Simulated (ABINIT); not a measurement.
LaC2:

```
La C
1.0
    -1.96700    1.96700    3.28600
     1.96700   -1.96700    3.28600
     1.96700    1.96700   -3.28600
La C
1 2
Cartesian
  0.0000 0.0000 0.0000
  0.0000 0.0000 3.9235
  0.0000 0.0000 2.6485
```

- Program: ABINIT 10.8.3 (patched build)
- Task: single point
- Functional: PBE
- Potentials or basis: JTH PAW PBE v2.0
- Cutoff: 544 eV
- k mesh: 10 × 10 × 10
- Occupations: fermi-dirac, width 0.05 eV
- Spin: no spin polarisation

On this cell: pressure 2.6 GPa; largest force 1.319 eV/Å; band gap on the k mesh none (metal or under the smearing width).

The same run follows on a disturbed copy (atoms moved at random, drawn with an rms of 0.05 Å):

```xyz
3
Lattice="-1.9670 1.9670 3.2860 1.9670 -1.9670 3.2860 1.9670 1.9670 -3.2860" Properties=species:S:1:pos:R:3 pbc="T T T"
La    0.0027   -0.0396   -0.0087
C     0.0189   -0.0361    3.9078
C    -0.0197    0.0039    2.6208
```

Problem. What does the disturbed cell give?

Solution. The energy (extrapolated to zero smearing) moves by -1.6 meV/atom; pressure 1.7 GPa; largest force 0.528 eV/Å; band gap on the k mesh none (metal or under the smearing width).

Forces in eV/Å, atoms in the order of the input:
```
La  -0.014  0.138 -0.106
C   -0.090  0.031  0.519
C    0.104 -0.169 -0.413
```

Stress tensor (GPa, compression positive):
```
 1.29 -0.04  0.21
-0.04  1.26 -0.21
 0.21 -0.21  2.46
```

Caveats: the atomic spheres overlap; forces of over 1 eV/Å show positions far from the minimum, so gaps and moduli don't describe the material at rest (some runs).

Of two timed runs behind this (PBE single point; inputs of 3 atoms), the shorter took 1.7 min of wall time and the longer 9 min, on one thread of Arm Neoverse V1. Launch command: `abinit run.abi > log 2>&1`. The hosts were shared, so the times are rough.
